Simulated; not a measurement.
## Structures of CsGa₃: which is lowest?

Plane-wave DFT with scalar-relativistic PAW potentials, cutoff 420 eV, Γ-centred meshes chosen by cell and gap, Gaussian smearing with energies taken to zero width. Every cell was relaxed (cell and atoms) in a run of its own, within the symmetry of its start. Functional: PBE.

Relaxed structures (starts from databases or built by putting these elements on another compound's sites):
A. I-4m2, 12 atoms in the computed cell, a = 6.496 Å, c = 15.485 Å; sites (symmetry × multiplicity) Cs -4m2 × 2 + 2mm. × 4, Ga -4m2 × 2 + .m. × 8 + .m. × 8; start: database
B. P4/mmm, 4 atoms in the computed cell, a = 5.581 Å, c = 3.762 Å; sites (symmetry × multiplicity) Cs 4/mmm × 1, Ga 4/mmm × 1 + mmm. × 2; start: built

Q: Rank them by energy. Could pressure change the order?

A:
```csv
structure,group,E − E(lowest) (meV/atom),V (Å³/atom),gap on mesh (eV)
A,I-4m2,0.0,27.22,0.00
B,P4/mmm,583,29.30,0.00
```

A is lowest, 583 meV/atom under B. The lowest is also the densest of these, so pressure wouldn't bring one of the others in at first order. Other structures may lie lower than all of these, and vibrations aren't counted.

Spin-orbit coupling is left out, which matters for the bands of heavy elements.

Cost: of two timed runs behind this (PBE cell relaxation; inputs of 4 to 12 atoms), the shorter took 2.6 min of wall time and the longer 10 min, on 1 to 4 threads of Arm Neoverse V1 or Arm Neoverse V2. The hosts were shared with other jobs. The program was a development build.
